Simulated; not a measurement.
The system is Ag2S.

```xyz
3
Lattice="0.0000 3.1240 3.1240 3.1240 0.0000 3.1240 3.1240 3.1240 0.0000" Properties=species:S:1:pos:R:3 pbc="T T T"
Ag    1.5620    1.5620    1.5620
Ag    4.6860    4.6860    4.6860
S     0.0000    0.0000    0.0000
```

The cell is a database's computed one.

Base run:

| Property | Result |
| --- | --- |
| Program | unnamed code |
| Functional | RPBE |
| Potentials or basis | built-in PAW |
| Cutoff | 420 eV (not typed: the program's choice for these potentials) |
| k mesh | 7 × 7 × 7 |
| Occupations | fermi-dirac, width 0.05 eV |
| Spin | no spin polarisation |

Its results: band gap on the k mesh none (metal or under the smearing width); pressure 2.6 GPa.

**Question.** The run is repeated on the same cell with these changes: functional from RPBE to r2SCAN; cutoff from 420 eV (not typed: the program's choice for these potentials) to 500 eV (not typed: the program's choice for these potentials). What comes out?

**Answer.** Band gap on the k mesh none (metal or under the smearing width); pressure -1.8 GPa.

Caveats: the PAW data sets come from PBE, with cores solved anew for the run's functional, which leaves a small shift of forces and pressure.

Wall-clock times with 3 atoms in the input: RPBE band structure, 2.5 s; r2SCAN band structure, 5.8 s. They ran on 2 threads of Intel Xeon 6975P-C (Granite Rapids). The times give a sense of scale, and aren't a controlled comparison. The hosts were shared, and the program was a development build.
